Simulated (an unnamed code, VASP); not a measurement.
# SrSnP: VASP beside the unnamed code, part 2 of 2

One calculation is typed for both programs; each brings its own data sets. How far apart do they land? The structure shown comes from an earlier run, which isn't shown and may have moved the atoms alone.

VASP 6.6.1 and the unnamed code.

So far: Starting point; the unnamed code: elastic constants, PBEsol.

## Step 3: VASP: elastic constants, PBEsol

Level of this step: PBEsol; plane waves and PAW (Sr_sv, Sn_d, P) (VASP).

The same cell, functional, mesh and smearing now go to VASP, with its own data sets.

Lines of VASP's logs that name or quote its potential files are left out.

Input file INCAR:

```
SYSTEM = SrSnP
PREC = Accurate
ENCUT = 500
EDIFF = 1E-08
NELM = 120
ISMEAR = 1
SIGMA = 0.25
LREAL = .FALSE.
ALGO = Normal
GGA = PS
NBANDS = 35
LORBIT = 11
LWAVE = .FALSE.
LCHARG = .FALSE.
ISIF = 3
IBRION = 6
NFREE = 2
POTIM = 0.015
NSW = 1
LASPH = .TRUE.
GGA_COMPAT = .FALSE.
KPAR = 2
```

Input file POSCAR:

```
SrSnP
1.0
    4.3154882142      0.0000000000      0.0000000000
    0.0000000000      4.3154882142      0.0000000000
    0.0000000000      0.0000000000      8.8887203138
Sr Sn P
2 2 2
Direct
    0.0000000000      0.5000000000      0.6676934361
    0.5000000000      0.0000000000      0.3323065639
    0.5000000000      0.0000000000      0.9476888014
    0.0000000000      0.5000000000      0.0523111986
    0.0000000000      0.5000000000      0.3291116497
    0.5000000000      0.0000000000      0.6708883503
```

Input file KPOINTS:

```
Automatic mesh
0
Gamma
4 4 4
0 0 0
```

PAW data sets: Sr_sv, Sn_d and P (PBE family, release 64).

Launch:

```console
> mpirun -np 2 vasp_std
```

Numbers of over 12 decimals in the logs are rounded to 6 here.

What it wrote:

```text
[banner, memory and clock lines left out]
running    2 mpi-ranks, on    1 nodes
 distrk:  each k-point on    1 cores,    2 groups
 distr:  one band on    1 cores,    1 groups

 POSCAR found type information on POSCAR SrSnP
 POSCAR found :  3 types and       6 ions
|                                                                             |
|               ----> ADVICE to this user running VASP <----                  |
|                                                                             |
|     You enforced a specific xc type in the INCAR file but a different       |
|     [... a line on the potential file left out ...]
|     I HOPE YOU KNOW WHAT YOU ARE DOING!                                     |
|                                                                             |

 LDA part: xc-table for (Slater+PW92), standard interpolation
 POSCAR, INCAR and KPOINTS ok, starting setup
 FFT: planning ... GRIDC
 FFT: planning ... GRID_SOFT
 FFT: planning ... GRID
 WAVECAR not read
 entering main loop
       N       E                     dE             d eps       ncg     rms          rms(c)
DAV:   1     0.573963754212E+03    0.57396E+03   -0.27015E+04  1260   0.187E+03
DAV:   2     0.552943131558E+02   -0.51867E+03   -0.50743E+03  1284   0.496E+02
DAV:   3    -0.254724910250E+02   -0.80767E+02   -0.79073E+02  1815   0.177E+02
DAV:   4    -0.297011545079E+02   -0.42287E+01   -0.42097E+01  1680   0.398E+01
DAV:   5    -0.299294533423E+02   -0.22830E+00   -0.22805E+00  2264   0.738E+00    0.277E+01
DAV:   6    -0.283193673420E+02    0.16101E+01   -0.48702E+00  1708   0.106E+01    0.170E+01
DAV:   7    -0.283658984568E+02   -0.46531E-01   -0.18523E+00  1464   0.537E+00    0.322E+00
DAV:   8    -0.283210458664E+02    0.44853E-01   -0.41527E-01  1565   0.287E+00    0.105E+00
DAV:   9    -0.283225639353E+02   -0.15181E-02   -0.55037E-02  1557   0.928E-01    0.278E-01
DAV:  10    -0.283228587358E+02   -0.29480E-03   -0.44068E-03  1918   0.309E-01    0.141E-01
DAV:  11    -0.283229192269E+02   -0.60491E-04   -0.35997E-04  1597   0.103E-01    0.569E-02
DAV:  12    -0.283229325258E+02   -0.13299E-04   -0.43419E-05  2092   0.343E-02    0.279E-02
DAV:  13    -0.283229344937E+02   -0.19679E-05   -0.89630E-06  1701   0.169E-02    0.506E-03
DAV:  14    -0.283229345522E+02   -0.58528E-07   -0.13271E-06  1704   0.595E-03    0.264E-03
DAV:  15    -0.283229345124E+02    0.39773E-07   -0.23294E-07  1704   0.212E-03    0.656E-04
DAV:  16    -0.283229344489E+02    0.63592E-07   -0.33306E-08  1176   0.706E-04    0.331E-04
DAV:  17    -0.283229344276E+02    0.21218E-07   -0.72823E-09   821   0.462E-04    0.961E-05
DAV:  18    -0.283229344307E+02   -0.30768E-08   -0.14288E-09   805   0.298E-04
   1 F= -.28322934E+02 E0= -.28321362E+02  d E =-.471612E-02
[... from here on, the cycles between the ionic steps are left out ...]
   2 F= -.28317414E+02 E0= -.28316522E+02  d E =-.267866E-02
  17 F= -.28322407E+02 E0= -.28320777E+02  d E =-.488899E-02
  18 F= -.28322593E+02 E0= -.28321022E+02  d E =-.471363E-02
  19 F= -.28322593E+02 E0= -.28321022E+02  d E =-.471363E-02
  20 F= -.28321504E+02 E0= -.28319997E+02  d E =-.452165E-02
  21 F= -.28321767E+02 E0= -.28320141E+02  d E =-.487728E-02
  22 F= -.28322504E+02 E0= -.28320930E+02  d E =-.472125E-02
  23 F= -.28322504E+02 E0= -.28320930E+02  d E =-.472123E-02
  24 F= -.28321492E+02 E0= -.28320021E+02  d E =-.441296E-02
 Finite differences progress:
  Degree of freedom:  12/ 12
  Displacement:        1/  2
  Total:              23/ 24
 bond charge predicted
       N       E                     dE             d eps       ncg     rms          rms(c)
DAV:   1    -0.283204398930E+02    0.10523E-02   -0.49281E-01  1260   0.187E+00    0.489E-01
DAV:   2    -0.283221830671E+02   -0.17432E-02   -0.28117E-02  1593   0.867E-01    0.148E-01
DAV:   3    -0.283219859562E+02    0.19711E-03   -0.12761E-03  1991   0.205E-01    0.676E-02
DAV:   4    -0.283219688728E+02    0.17083E-04   -0.30256E-04  1519   0.102E-01    0.329E-02
DAV:   5    -0.283219694997E+02   -0.62693E-06   -0.26309E-05  1874   0.293E-02    0.154E-02
DAV:   6    -0.283219696771E+02   -0.17738E-06   -0.26225E-06  1757   0.860E-03    0.555E-03
DAV:   7    -0.283219697333E+02   -0.56165E-07   -0.34586E-07  1770   0.375E-03    0.117E-03
DAV:   8    -0.283219697500E+02   -0.16724E-07   -0.50152E-08  1344   0.157E-03    0.571E-04
DAV:   9    -0.283219697447E+02    0.53215E-08   -0.52363E-09   818   0.580E-04
  25 F= -.28321970E+02 E0= -.28320302E+02  d E =-.500379E-02
 Finite differences progress:
  Degree of freedom:  12/ 12
  Displacement:        2/  2
  Total:              24/ 24
```

From OUTCAR (step 3):

```text
ion  position               nearest neighbor table
   1  0.000  0.500  0.668-   5 3.01   6 3.05   6 3.05   6 3.05   6 3.05   4 3.42   3 3.94   3 3.94
                             3 3.94   3 3.94   2 4.27   2 4.27   2 4.27   2 4.27
   2  0.500  0.000  0.332-   6 3.01   5 3.05   5 3.05   5 3.05   5 3.05   3 3.42   4 3.94   4 3.94
                             4 3.94   4 3.94   1 4.27   1 4.27   1 4.27   1 4.27
   3  0.500  0.000  0.948-   6 2.46   4 3.19   4 3.19   4 3.19   4 3.19   2 3.42   1 3.94   1 3.94
                             1 3.94   1 3.94
   4  0.000  0.500  0.052-   5 2.46   3 3.19   3 3.19   3 3.19   3 3.19   1 3.42   2 3.94   2 3.94
                             2 3.94   2 3.94
   5  0.000  0.500  0.329-   4 2.46   1 3.01   2 3.05   2 3.05   2 3.05   2 3.05
   6  0.500  0.000  0.671-   3 2.46   2 3.01   1 3.05   1 3.05   1 3.05   1 3.05

  LATTYP: Found a simple tetragonal cell.
 ALAT       =     4.3154882142
 C/A-ratio  =     2.0597253132

 Subroutine GETGRP returns: Found 16 space group operations
 (whereof  8 operations were pure point group operations)

The static configuration has the point symmetry D_2d.
 The point group associated with its full space group is D_4h.

 Found     18 irreducible k-points:

   k-points           NKPTS =     18   k-points in BZ     NKDIM =     18   number of bands    NBANDS=     35

   dimension x,y,z NGX =    32 NGY =   32 NGZ =   70
   dimension x,y,z NGXF=    64 NGYF=   64 NGZF=  140

   ENCUT  =  500.0 eV  36.75 Ry    6.06 a.u.   7.87  7.87 16.21*2*pi/ulx,y,z

   NELECT =      58.0000    total number of electrons

 k-points in reciprocal lattice and weights: Automatic mesh
   0.00000000  0.00000000  0.00000000       0.016
   0.25000000  0.00000000  0.00000000       0.062
   0.50000000  0.00000000  0.00000000       0.031
   0.25000000  0.25000000  0.00000000       0.062
   0.50000000  0.25000000  0.00000000       0.062
   0.50000000  0.50000000  0.00000000       0.016
   0.00000000  0.00000000  0.25000000       0.031
   0.25000000  0.00000000  0.25000000       0.125
   0.50000000  0.00000000  0.25000000       0.062
[...]
0.50000000  0.25000000  0.50000000       0.062
   0.50000000  0.50000000  0.50000000       0.016

 average (electrostatic) potential at core
       1 -35.7202       2 -35.7205       3-102.0879       4-102.0865       5 -82.7543
       6 -82.7491

 E-fermi :   4.9120

 k-point     1 :       0.0000    0.0000    0.0000
  band No.  band energies     occupation
    ...
     26       3.2020      2.00000
     27       4.2543      2.00127
     28       4.2543      2.00127
     29       4.7747      1.79166
     30       4.7747      1.79166
     31       5.7599     -0.00002
     32       6.7862     -0.00000
     33       7.4469     -0.00000
     34       8.2487     -0.00000
     35       8.6013     -0.00000

 k-point     2 :       0.2500    0.0000    0.0000
  band No.  band energies     occupation
    ...
     25       3.1478      2.00000
     26       3.2218      2.00000
     27       3.2412      2.00000
     28       3.6645      2.00000
     29       4.8069      1.64652
     30       5.1978     -0.06862
     31       6.9514     -0.00000
     32       7.5138     -0.00000
     33       7.5825     -0.00000
     34       7.9293     -0.00000
    ...

 k-point     3 :       0.5000    0.0000    0.0000
  band No.  band energies     occupation
    ...
     24       1.0313      2.00000
     25       2.7561      2.00000
     26       2.7578      2.00000
     27       3.1267      2.00000
     28       3.1417      2.00000
     29       6.1238     -0.00000
     30       6.1312     -0.00000
     31       6.1654     -0.00000
     32       6.1704     -0.00000
     33       7.5806     -0.00000
    ...

 Eigenvectors and eigenvalues of the dynamical matrix
 ----------------------------------------------------

   1 f  =   10.391314 THz    65.290552 2PiTHz  346.616930 cm-1    42.975003 meV
             X         Y         Z           dx          dy          dz
      0.000000  2.157744  5.934940    -0.000000   -0.000000    0.005408
      2.157744  0.000000  2.953780     0.000000    0.000000   -0.005408
      2.157744  0.000000  8.423741    -0.000000   -0.000000   -0.266234
      0.000000  2.157744  0.464980     0.000000    0.000000    0.266234
      0.000000  2.157744  2.925381    -0.000000   -0.000000   -0.655050
      2.157744  0.000000  5.963339     0.000000    0.000000    0.655050

   2 f  =    9.533801 THz    59.902636 2PiTHz  318.013356 cm-1    39.428613 meV
             X         Y         Z           dx          dy          dz
      0.000000  2.157744  5.934940    -0.000000   -0.000000    0.021031
      2.157744  0.000000  2.953780     0.000000    0.000000    0.021031
      2.157744  0.000000  8.423741    -0.000000   -0.000000    0.307100
      0.000000  2.157744  0.464980     0.000000    0.000000    0.307100
      0.000000  2.157744  2.925381    -0.000000   -0.000000   -0.636590
      2.157744  0.000000  5.963339     0.000000    0.000000   -0.636590

   3 f  =    6.426162 THz    40.376768 2PiTHz  214.353700 cm-1    26.576460 meV
             X         Y         Z           dx          dy          dz
      0.000000  2.157744  5.934940     0.063316   -0.339475    0.000000
      2.157744  0.000000  2.953780    -0.063316    0.339475    0.000000
      2.157744  0.000000  8.423741     0.010598   -0.056821   -0.000000
      0.000000  2.157744  0.464980    -0.010598    0.056821    0.000000
      0.000000  2.157744  2.925381     0.112638   -0.603920    0.000000
      2.157744  0.000000  5.963339    -0.112638    0.603920   -0.000000

   4 f  =    6.426162 THz    40.376768 2PiTHz  214.353700 cm-1    26.576460 meV
             X         Y         Z           dx          dy          dz
      0.000000  2.157744  5.934940     0.339475    0.063316   -0.000000
      2.157744  0.000000  2.953780    -0.339475   -0.063316   -0.000000
      2.157744  0.000000  8.423741     0.056821    0.010598    0.000000
      0.000000  2.157744  0.464980    -0.056821   -0.010598   -0.000000
      0.000000  2.157744  2.925381     0.603920    0.112638   -0.000000
      2.157744  0.000000  5.963339    -0.603920   -0.112638    0.000000

   5 f  =    6.166862 THz    38.747537 2PiTHz  205.704378 cm-1    25.504081 meV
             X         Y         Z           dx          dy          dz
      0.000000  2.157744  5.934940     0.025212   -0.356181   -0.000000
      2.157744  0.000000  2.953780     0.025212   -0.356181    0.000000
      2.157744  0.000000  8.423741     0.000381   -0.005381   -0.000000
      0.000000  2.157744  0.464980     0.000381   -0.005381    0.000000
      0.000000  2.157744  2.925381    -0.043093    0.608780    0.000000
      2.157744  0.000000  5.963339    -0.043093    0.608780   -0.000000

   6 f  =    6.166862 THz    38.747537 2PiTHz  205.704378 cm-1    25.504081 meV
             X         Y         Z           dx          dy          dz
      0.000000  2.157744  5.934940     0.356181    0.025212    0.000000
      2.157744  0.000000  2.953780     0.356181    0.025212   -0.000000
      2.157744  0.000000  8.423741     0.005381    0.000381    0.000000
      0.000000  2.157744  0.464980     0.005381    0.000381   -0.000000
      0.000000  2.157744  2.925381    -0.608780   -0.043093   -0.000000
      2.157744  0.000000  5.963339    -0.608780   -0.043093    0.000000

   7 f  =    4.128740 THz    25.941639 2PiTHz  137.719943 cm-1    17.075089 meV
             X         Y         Z           dx          dy          dz
      0.000000  2.157744  5.934940    -0.000000   -0.000000    0.444495
      2.157744  0.000000  2.953780     0.000000   -0.000000   -0.444495
      2.157744  0.000000  8.423741    -0.000000    0.000000    0.510730
      0.000000  2.157744  0.464980     0.000000   -0.000000   -0.510730
      0.000000  2.157744  2.925381    -0.000000    0.000000   -0.203908
      2.157744  0.000000  5.963339     0.000000    0.000000    0.203908

   8 f  =    3.439919 THz    21.613649 2PiTHz  114.743352 cm-1    14.226356 meV
             X         Y         Z           dx          dy          dz
      0.000000  2.157744  5.934940    -0.000000    0.000000    0.561330
      2.157744  0.000000  2.953780     0.000000   -0.000000    0.561330
      2.157744  0.000000  8.423741     0.000000   -0.000000   -0.394264
      0.000000  2.157744  0.464980    -0.000000    0.000000   -0.394264
      0.000000  2.157744  2.925381    -0.000000   -0.000000   -0.171653
      2.157744  0.000000  5.963339    -0.000000    0.000000   -0.171653

   9 f  =    3.407242 THz    21.408330 2PiTHz  113.653344 cm-1    14.091212 meV
             X         Y         Z           dx          dy          dz
      0.000000  2.157744  5.934940     0.122558    0.115605    0.000000
      2.157744  0.000000  2.953780    -0.122558   -0.115605   -0.000000
      2.157744  0.000000  8.423741    -0.499082   -0.470769   -0.000000
      0.000000  2.157744  0.464980     0.499082    0.470769    0.000000
      0.000000  2.157744  2.925381    -0.021935   -0.020690   -0.000000
      2.157744  0.000000  5.963339     0.021935    0.020690   -0.000000

  10 f  =    3.407242 THz    21.408330 2PiTHz  113.653344 cm-1    14.091212 meV
             X         Y         Z           dx          dy          dz
      0.000000  2.157744  5.934940    -0.115605    0.122558   -0.000000
      2.157744  0.000000  2.953780     0.115605   -0.122558   -0.000000
      2.157744  0.000000  8.423741     0.470769   -0.499082    0.000000
      0.000000  2.157744  0.464980    -0.470769    0.499082    0.000000
      0.000000  2.157744  2.925381     0.020690   -0.021935    0.000000
      2.157744  0.000000  5.963339    -0.020690    0.021935    0.000000

  11 f  =    2.757986 THz    17.328937 2PiTHz   91.996509 cm-1    11.406108 meV
             X         Y         Z           dx          dy          dz
      0.000000  2.157744  5.934940     0.000000   -0.000000   -0.549904
      2.157744  0.000000  2.953780     0.000000    0.000000    0.549904
      2.157744  0.000000  8.423741    -0.000000   -0.000000    0.410213
      0.000000  2.157744  0.464980     0.000000    0.000000   -0.410213
      0.000000  2.157744  2.925381    -0.000000    0.000000   -0.171263
      2.157744  0.000000  5.963339    -0.000000   -0.000000    0.171263

  12 f  =    1.684806 THz    10.585951 2PiTHz   56.199091 cm-1     6.967796 meV
             X         Y         Z           dx          dy          dz
      0.000000  2.157744  5.934940     0.554288   -0.212434    0.000000
      2.157744  0.000000  2.953780    -0.554288    0.212434    0.000000
      2.157744  0.000000  8.423741     0.150430   -0.057653    0.000000
      0.000000  2.157744  0.464980    -0.150430    0.057653    0.000000
      0.000000  2.157744  2.925381    -0.325729    0.124838    0.000000
      2.157744  0.000000  5.963339     0.325729   -0.124838    0.000000

  13 f  =    1.684806 THz    10.585951 2PiTHz   56.199091 cm-1     6.967796 meV
             X         Y         Z           dx          dy          dz
      0.000000  2.157744  5.934940    -0.212434   -0.554288    0.000000
      2.157744  0.000000  2.953780     0.212434    0.554288   -0.000000
      2.157744  0.000000  8.423741    -0.057653   -0.150430   -0.000000
      0.000000  2.157744  0.464980     0.057653    0.150430    0.000000
      0.000000  2.157744  2.925381     0.124838    0.325729    0.000000
      2.157744  0.000000  5.963339    -0.124838   -0.325729   -0.000000
    [... 43 further lines ...]
      0.000000  2.157744  2.925381     0.184407   -0.179820   -0.000000
      2.157744  0.000000  5.963339     0.184407   -0.179820   -0.000000

 ELASTIC MODULI CONTR FROM IONIC RELAXATION (kBar)
 Direction    XX          YY          ZZ          XY          YZ          ZX
 --------------------------------------------------------------------------------
 XX          -0.6837     -0.6837     -5.5375      0.0000      0.0000     -0.0000
 YY          -0.6837     -0.6837     -5.5375      0.0000      0.0000     -0.0000
 ZZ          -5.5375     -5.5375   -442.9079      0.0000      0.0000     -0.0000
 XY           0.0000      0.0000      0.0000      0.0000      0.0000      0.0000
 YZ           0.0000      0.0000      0.0000      0.0000    -13.0084      0.0000
 ZX          -0.0000     -0.0000     -0.0000      0.0000      0.0000    -13.0084
 --------------------------------------------------------------------------------

 TOTAL ELASTIC MODULI (kBar)
 Direction    XX          YY          ZZ          XY          YZ          ZX
 --------------------------------------------------------------------------------
 XX         625.4806    674.8305    100.3753      0.0000      0.0000     -0.0000
 YY         674.8305    625.4806    100.3753      0.0000      0.0000     -0.0000
 ZZ         100.3753    100.3753   1208.9115      0.0000      0.0000     -0.0000
 XY           0.0000      0.0000      0.0000    578.3384      0.0000      0.0000
 YZ           0.0000      0.0000      0.0000      0.0000    193.6805      0.0000
 ZX          -0.0000     -0.0000     -0.0000      0.0000      0.0000    193.6806
 --------------------------------------------------------------------------------

 total charge
# of ion       s       p       d       tot
------------------------------------------
    1        2.013   5.752   0.234   7.999
    2        2.013   5.752   0.234   7.999
    3        1.202   1.078   9.985  12.264
    4        1.202   1.078   9.985  12.264
    5        1.037   1.489   0.000   2.526
    6        1.037   1.489   0.000   2.526
--------------------------------------------------
tot          8.504  16.637  20.437  45.579

[... 3 further parts left out ...]
```

CONTCAR:

```
SrSnP
   1.00000000000000
     4.3154882142000002    0.0000000000000000    0.0000000000000000
     0.0000000000000000    4.3154882142000002    0.0000000000000000
     0.0000000000000000    0.0000000000000000    8.8887203138000004
  Sr              Sn              P
     2     2     2
Direct
     0.0000000000000000    0.5000000000000000    0.6676934361000022
     0.5000000000000000    0.0000000000000000    0.3323065638999978
     0.5000000000000000    0.0000000000000000    0.9476888013999982
     0.0000000000000000    0.5000000000000000    0.0523111986000018
     0.0000000000000000    0.4999999999999999    0.3274241176964693
     0.5000000000000000    0.0000000000000000    0.6708883502999967
```

The last energy, forces, stress and levels in OUTCAR belong to the last displaced cell, not to the cell of POSCAR. The k-mesh is coarse for a metal.

Levels, forces or a CONTCAR printed for this step are those of its last displaced cell, not of the structure at rest.

## Step 4: Side by side

Known differences besides the potentials themselves: the cutoff is 420 eV in the unnamed code and 500 eV in VASP; the unnamed code makes its cores anew for this functional, VASP keeps those of its PBE data sets; VASP takes each elastic constant from one size of strain, the unnamed code from those that its log lists. Total energies have different zeros and are not compared.

Both answers:

```
 quantity  unnamed  VASP  difference
C11 (GPa)    61.4   62.5     -1.91 %
C22 (GPa)    61.4   62.5     -1.91 %
C33 (GPa)   119.9  120.9     -0.82 %
C12 (GPa)    67.6   67.5     +0.21 %
C13 (GPa)    10.0   10.0     -0.02 %
C23 (GPa)    10.0   10.0     -0.02 %
C44 (GPa)    19.3   19.4     -0.20 %
C55 (GPa)    19.3   19.4     -0.20 %
C66 (GPa)    57.1   57.8     -1.25 %
```

## Step 5: Results

```
difference in C11 (elastic constants, PBEsol) : -1.9 %
```

The difference in C11 is -1.9 % (elastic constants, PBEsol), within the 5 % picked in this series as the mark of a large difference. Such differences can come from data sets, numerical settings and the points named under the comparisons, not from the functional's error against experiment.

[Lines on the potential files, build, host, timing and source positions are cut from VASP's logs without a mark.]

[Logs are printed without paths, hosts, clocks, repeated set-up lines and the standing remarks that a program may print on its own settings, such as how far it seeks lower states.]

[Hosts, paths, dates, database ids (printed as entryN), source tags and the programs' standing remarks are cut or masked in the printed files.]

[VASP runs that did not converge can be left out without a line of their own.]
